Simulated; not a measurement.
Method: DFT PBE, scalar-relativistic, plane waves, PAW. Settings: cutoff 420 eV, Γ-centred meshes spaced at most about 0.3 Å⁻¹, and about 0.25 Å⁻¹ or finer for metals (2π included), Gaussian smearing. No spin polarisation.

Each guess is relaxed in cell and atoms at zero pressure, on a coarse mesh first where it starts far from rest and then on a converged one. The steps can't lower the symmetry of the start, but it can rise. Energies are static (0 K, no zero-point motion).

This guess for BiBr₃ isn't its lowest structure:

```
Bi Br
1.0
     7.75015    0.00000    0.00000
     0.00000    7.75015    0.00000
     0.00000    0.00000    4.88244
Bi Br
2 6
Direct
  0.00000 0.50000 0.00000
  0.50000 0.00000 0.00000
  0.22025 0.72025 0.50000
  0.77975 0.27975 0.50000
  0.27975 0.22025 0.50000
  0.72025 0.77975 0.50000
  0.50000 0.50000 0.00000
  0.00000 0.00000 0.00000
```

Problem. What does it relax into?

Solution. P4/mbm at 36.7 Å³/atom → P4/mbm at 31.2 Å³/atom. Conventional cell: a = 7.276 Å, c = 4.707 Å. Around Bi lie 4 Br at 2.92 Å and 4 Br at 3.64 Å; Br on a site of symmetry m2m has 2 Bi at 2.92 Å and 5 Br at 3.45–3.59 Å; around Br on a site of symmetry 4/m lie 8 Br at 3.59 Å and 4 Bi at 3.64 Å.

```
Bi Br
1.0
     7.27629    0.00000    0.00000
     0.00000    7.27629    0.00000
     0.00000    0.00000    4.70721
Bi Br
2 6
Direct
  0.00000 0.50000 0.00000
  0.50000 0.00000 0.00000
  0.16740 0.66740 0.50000
  0.83260 0.33260 0.50000
  0.33260 0.16740 0.50000
  0.66740 0.83260 0.50000
  0.50000 0.50000 0.00000
  0.00000 0.00000 0.00000
```

Problem. How far does this end lie above the lowest form of BiBr₃ relaxed in the same way, and what is that form?

Solution. It lies 0.47 eV/atom above the lowest of the 8 forms computed, a structure that the Crystallography Open Database (COD) lists. Space group C2/m (No. 12), monoclinic, a = 7.396 Å, b = 12.829 Å, c = 7.700 Å, β = 108.3°. Bi has 6 Br at 2.91 Å; Br on a site of symmetry m has 2 Bi at 2.91 Å; Br on a site of symmetry 1 is surrounded by 2 Bi at 2.91 Å. That form has 43.4 Å³/atom and a gap of 2.89 eV on its mesh; the guess's end has none. Counting Br atoms around Bi (those within 1.25 times the shortest such distance or 1.15 times the sum of covalent radii, 1.27 where that leaves under three; a plus sign parts nearer from farther groups), the guess's end has Bi 4+4 and the lowest form has Bi 6.

Weakly bound directions are ill-defined at this level, which has no dispersion term (C2/m, P4/mbm), and this can change margins and order among such cells. These runs have no spin–orbit coupling, which can matter for Bi. Kohn–Sham gaps at this level usually fall short of measured ones. The missing spin–orbit coupling can work the other way here. The zero gap of P4/mbm may come from the functional, which often closes small gaps. Some candidate types were left out of the draw beforehand, so a known form may be missing.
